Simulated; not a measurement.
A run on NbAs2 that went wrong

Someone meant to compute NbAs2 with PBE, plane waves and PAW and wrote this input.

```yaml
crystal:
  lattice:
    - [4.684, -1.698, 0.0]
    - [4.684, 1.698, 0.0]
    - [-3.83093, 0.0, 6.79326]
  atoms:
    - { symbol: Nb, position: [0.1574, 0.1574, 0.1965] }
    - { symbol: Nb, position: [0.8426, 0.8426, 0.8035] }
    - { symbol: As, position: [0.4059, 0.4059, 0.1084] }
    - { symbol: As, position: [0.5941, 0.5941, 0.8916] }
    - { symbol: As, position: [0.86, 0.86, 0.472] }
    - { symbol: As, position: [0.14, 0.14, 0.528] }
basis:
  ecutwfc: 110
kpoints:
  mp_grid: { grid: [12, 12, 6] }
hamiltonian:
  xc: pbe
scf:
  occupations: { method: gaussian, width: 0.1 }
  max_iter: 94
output:
  forces: true
  stress: true
  eigenvalues: true
```

Command:

```bash
dft run input.yaml --threads 1 --pin off --max-ram 2560MiB --backend cpu --events-out ev --progress --plain --runs-dir out
```

Output, shortened (HF is the Harris–Foulkes energy, dr2 the density residual in eV):

```text
Warning: basis.ecutwfc = 110 eV is below the records' recommended 420 eV, and the density's cutoff is lower with it unless basis.ecutrho_ratio is high enough to keep the records' density cutoff: compare with a run at a higher cutoff
Pseudopotential: Nb, paw, valence charge 13, recommended cutoff 420 eV (normal)
Pseudopotential: As, paw, valence charge 15, recommended cutoff 420 eV (normal)
Crystal: 6 atoms, lattice volume = 108.059 Å³
Basis set: ecut = 110 eV, 277 PW (Γ), exchange–correlation on 36×36×54 points (8 copies of the dense FFT grid, shifted against one another)
Bands: 52, of which v1, the nominal top of the filled ones, is band 43 counted from 1 (42 counted from 0)
Symmetry: 4 space group operations
Space group: C2/m (ITA 12), of the structure as read, at distance tolerance 4.8e-5 Å
k-points: 242 of 864
Initial density: superposition of atomic densities, corrected by the library's trained network
SCF iter   1: HF=-28231.289780 eV  Δρ=3.24e-1  dr2=7.75e1
SCF iter   2: HF=-28134.144313 eV  Δρ=1.87e-1  dr2=3.26e1
SCF iter   3: HF=-28105.823341 eV  Δρ=3.43e-2  dr2=1.12e0
SCF iter   4: HF=-28105.406398 eV  Δρ=9.74e-3  dr2=9.96e-2
   ...
SCF iter   8: HF=-28105.393619 eV  Δρ=8.69e-5  dr2=2.32e-5
SCF iter   9: HF=-28105.391939 eV  Δρ=2.33e-5  dr2=7.48e-7
SCF iter  10: F=-28105.391939 eV  HF=-28105.391939 eV  Δρ=5.05e-6  dr2=5.32e-8
SCF 1 converged in 10 iterations: F = -28105.391939 eV  dr2 = 5.32e-8
SCF converged after 10 iterations
Free energy (F): -28105.391939 eV
E sigma→0 (E₀):  -28105.391372 eV
Entropy (-TS):   -0.001133 eV (-0.189 meV/atom)
Fermi energy:    14.047722 eV
--- Forces (eV/Å), atoms counted from 1 ---
  atom   1  Nb    -0.49029891     0.00000000    -0.02102676
  atom   2  Nb     0.49029891     0.00000000     0.02102676
  atom   3  As     3.13575749     0.00000000     0.93144584
  atom   4  As    -3.13575749     0.00000000    -0.93144584
  atom   5  As    -5.24800878     0.00000000     1.49243901
  atom   6  As     5.24800878     0.00000000    -1.49243901
--- Stress (GPa, compression-positive) ---
       17.500896       0.000000      -6.585503
        0.000000     -31.807414       0.000000
       -6.585502       0.000000     -32.159565
  P = ⅓ Tr σ = -15.4887 GPa (-154.887 kbar)
```

Question: The run converged, but its numbers aren't those of the intended crystal and state. Why?

Answer: The fault is a cutoff far under the potentials' need. The plane waves can't represent the pseudo-wavefunctions. The cure is the recommended cutoff.

Mended input, as a difference (which also takes the iteration limit of the reference run):

```diff
 basis:
-  ecutwfc: 110
+  ecutwfc: 420
 scf:
-  max_iter: 94
```

Result of the mended run: a pressure of 2.69 GPa, a largest force of 0.135 eV/Å, no gap. The faulty run's energy lay 71.15 eV per atom higher.

The mended run took 100 s on 1 thread of Intel(R) Xeon(R) Processor @ 2.70GHz, with other jobs on the host, peak memory 1.1 GiB.